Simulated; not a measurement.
**TiAs: the effect of functional**

The system is TiAs.

```
CELL_PARAMETERS angstrom
3.63045 0.00000 0.00000
-1.81522 3.14406 0.00000
0.00000 0.00000 5.94226
ATOMIC_POSITIONS crystal
As 0.33333 0.66667 0.25000
As 0.66667 0.33333 0.75000
Ti 0.00000 0.00000 0.00000
Ti 0.00000 0.00000 0.50000
```

The cell is a database's computed one.

The cell isn't the ideal one: volume scaled by 0.96.

Alike in all runs:

* Program: an electronic-structure code
* Task: single point
* Potentials or basis: all-electron LAPW, scalar-relativistic
* Cutoff: 252 eV (chosen from the basis error)
* Basis error allowed: 0.002 eV/atom
* k mesh: 8 × 8 × 5
* Occupations: fermi-dirac, width 0.05 eV
* Spin: no spin polarisation

**Question.** One run gave: pressure -1.9 GPa. Which functional did it use?
A. PBEsol
B. r2SCAN
C. LDA

**Answer.** C.

| functional | pressure (GPa) |
| --- | --- |
| LDA | -1.9 |
| PBEsol | 1.6 |
| r2SCAN | 5.4 |

Timing: 3 timed runs behind this (inputs of 4 atoms) took 9.3 to 14 s of wall time each, on 2 threads of Arm Neoverse V1 or Arm Neoverse V2. The hosts were shared with other jobs. The program was a development build.
